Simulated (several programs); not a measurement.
Many methods on one cell: CaZrF6 (Fm-3m)

CaZrF6 (Fm-3m) from a database of computed structures, relaxed with r2SCAN in the unnamed code, was computed with several methods. It is cubic, Fm-3m (No. 225); a = 8.532 Å in the conventional setting, 19.41 Å³ an atom. Around Ca lie 6 F at 2.25 Å; around Zr lie 6 F at 2.01 Å; around F lie 1 Zr at 2.01 Å and 1 Ca at 2.25 Å. Calculated for a static, non-magnetic cell.

```cif
data_structure
_symmetry_space_group_name_H-M 'Fm-3m'
_symmetry_Int_Tables_number 225
_cell_length_a 8.5324
_cell_length_b 8.5324
_cell_length_c 8.5324
_cell_angle_alpha 90.000
_cell_angle_beta 90.000
_cell_angle_gamma 90.000
_cell_volume 621.17
loop_
_atom_site_label
_atom_site_type_symbol
_atom_site_symmetry_multiplicity
_atom_site_Wyckoff_symbol
_atom_site_fract_x
_atom_site_fract_y
_atom_site_fract_z
_atom_site_occupancy
Ca1 Ca 4 b 0.50000 0.00000 0.00000 1
Zr1 Zr 4 a 0.00000 0.00000 0.00000 1
F1 F 24 e 0.23611 0.00000 0.00000 1
```

Gaps and times are for a single point on this cell; volume and bulk modulus come from each method's own relaxation or energy curve at fixed shape, which is too stiff where a cell has free coordinates or axes. Times are rough, from shared hosts (Arm Neoverse V2; Intel Xeon 6975P-C), and each method has its own mesh and cell size. A double dagger marks a value from a curve with shape and coordinates held. PM6 (MOPAC), PM7 (MOPAC), GFN1-xTB (tblite), GFN2-xTB (tblite) treat a cluster of cells at its zone centre, which samples few k points: where these miss a band edge, the gap comes out too large for that reason alone. Gaps from k meshes are read at a limited set of points (mesh, symmetry points, PBE's band edges), so each method's own least gap may be somewhat smaller. xTB and the PM methods were fitted mostly to molecules, and can miss a solid's gap by electronvolts. Minimal bases can be far off for gaps. Times of the plane-wave ladder aren't listed, since it ran on unlike processors and cards. GLLB-SC's gap includes the derivative discontinuity. d marks a direct gap, i an indirect one (no mark: not told apart), a dash a value that wasn't computed or didn't pass its checks.

| method | kind | gap (eV) | own volume (Å³/atom) | bulk modulus (GPa) | atoms computed | processor time |
| --- | --- | --- | --- | --- | --- | --- |
| PBEsol | semilocal | – | 19.27 | – | 8 | – |
| PM7 (MOPAC) | semi-empirical | 11.64 | – | – | cluster | – |
| PM6 (MOPAC) | semi-empirical | 14.63 | – | – | cluster | – |
| GFN1-xTB (tblite) | tight binding | 3.63 | – | – | cluster | – |
| light PBE (260 eV and a coarse mesh) | light plane-wave | 6.98 i | – | – | 8 | 1.5 s |
| GFN2-xTB (tblite) | tight binding | 4.49 | – | – | cluster | – |
| LDA | semilocal | 6.91 d | 18.50 | – | 8 | – |
| PBE | semilocal | 7.02 d | 19.92 | 76‡ | 8 | – |
| r2SCAN | semilocal | 7.70 d | 19.41 | 83‡ | 8 | – |
| PBE/SZV (CP2K) | small basis | 6.14 d | 20.78‡ | 75‡ | 8 | – |
| PBE+SOC | semilocal | 6.98 d | – | – | 8 | – |
| PBE/DZVP (CP2K) | small basis | 6.85 d | 19.93‡ | 76‡ | 8 | – |
| GLLB-SC (GPAW) | model potential | 11.70 | – | – | 8 | – |
| LC-ωPBE | hybrid | 15.25 d | – | – | 8 | – |
| HSE06 | hybrid | 9.26 d | – | – | 8 | – |
| PBE0 | hybrid | 10.06 d | – | – | 8 | – |
| DDH-PBE0 | hybrid | 13.33 d | – | – | 8 | – |

Against HSE06 (9.26 eV) and with closed or daggered gaps left aside, the nearest gap at the points sampled is that of PBE0 (+0.80 eV) and the farthest that of LC-ωPBE (+5.99 eV). HSE06 is only a yardstick of convenience: for gaps this wide it usually falls short of measured ones, so a larger value can be the better one.

Volumes against r2SCAN's: PBEsol -0.8 %, LDA -4.7 %, PBE +2.6 %.

Only the rows marked +SOC include spin-orbit coupling.
